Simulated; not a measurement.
What DFT gives for RbNbO3

```xyz
5
Lattice="4.0229 0.0000 0.0000 0.0000 4.0229 0.0000 0.0000 0.0000 4.3304" Properties=species:S:1:pos:R:3 pbc="T T T"
Rb    0.0000    0.0000    0.0000
Nb    2.0115    2.0115    2.2739
O     2.0115    2.0115    4.1178
O     2.0115    0.0000    2.0535
O     0.0000    2.0115    2.0535
```

The numbers come from plane-wave PAW DFT: r2SCAN, spin-orbit coupling, 500 eV, 6×6×6 Γ-centred k points, fermi-dirac occupations (width 0.1 eV). Nothing was relaxed.

The state carries no moments; the state need not be the lowest.

What is the band gap?

The gap is 1.91 eV, indirect (the least direct gap found is 2.75 eV).

What does the stress say?

The pressure is -3.7 GPa (compression positive), so with the atoms held at these fractions the cell would first shrink; the forces are large, so a full relaxation may end otherwise. The principal stresses -4.7, -3.2, -3.2 GPa differ, so its shape would change too.

Which atom feels the largest force, and which way?

The largest is on O3: 0.81 eV/Å, components (0.00, 0.00, -0.81). It makes 0° with the line to a nearest neighbour, Nb2 at 1.84 Å, pointing towards it.

Which orbitals make up the band edges?

Within 0.7 eV of the edges, the states project mainly on O p (98 %) below the gap and on Nb d (87 %) above it.

Which element gives electrons and which takes them?

Bader charges in e: Rb +0.84, Nb +2.81, O -1.24 to -1.16. In the mean Nb gives up most and O takes most.

Origin: a database entry at a rescaled volume.

Timing: the run behind this (5 atoms in its input) took 3 min of wall time on 2 threads (processor not recorded). The program was a development build.
